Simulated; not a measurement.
The system is HfBe2.

```xyz
3
Lattice="3.7795 0.0000 0.0000 -1.8898 3.2731 0.0000 0.0000 0.0000 3.1700" Properties=species:S:1:pos:R:3 pbc="T T T"
Hf    0.0000    0.0000    0.0000
Be    1.8898    1.0910    1.5850
Be    0.0000    2.1821    1.5850
```

The cell comes from a database or a generator and needn't be the stable form of this composition.

| Property | Result |
| --- | --- |
| Program | unnamed code |
| Task | relaxation of cell and atoms |
| Functional | PBEsol |
| Dispersion | D4 |
| Potentials or basis | built-in PAW |
| Cutoff | 420 eV (not typed: the program's choice for these potentials) |
| k mesh | 8 × 8 × 8 |
| Occupations | fermi-dirac, width 0.05 eV |
| Spin | no spin polarisation |

At the start: volume 13.07 Å³/atom.

Q: How do energy, volume and symmetry change on relaxing?

A: It ends after 5 steps and the volume is 12.74 Å³/atom (-2.6 %); space group P6/mmm (No. 191, to 0.05 Å).

Step by step:
```
step  energy change (eV)  largest force (eV/Å)  volume (Å³)
   1              0.0000                0.0000        39.22
   2             -0.0124                0.0000        38.23
   3             -0.0126                0.0000        38.22
   4             -0.0126                0.0000        38.21
   5             -0.0124                0.0000        38.21
```

Final structure:
```
Hf Be
1.0
     3.76103    0.00000    0.00000
    -1.88052    3.25715    0.00000
     0.00000    0.00000    3.11940
Hf Be
1 2
Cartesian
  0.0000 0.0000 0.0000
  1.8805 1.0857 1.5597
  0.0000 2.1714 1.5597
```

Caveat: the plane-wave basis is chosen anew once the cell has moved, so the energies of steps on either side of that aren't comparable; pairwise dispersion overbinds metals, which lowers pressure and volume; the PAW data sets come from PBE, with cores solved anew for the run's functional, which leaves a small shift of forces and pressure.

The PBEsol+D4 cell relaxation behind this (3 atoms in its input) took 3.4 s of wall time on 2 threads of AMD EPYC 9R45 (Zen 5), with a peak memory of 0.43 GiB. Launch command: `dft run input.yaml --threads 2 --pin off --max-ram 5632MiB --backend cpu --events-out ev --progress --plain --runs-dir out`. The host was shared with other jobs. The program was a development build.
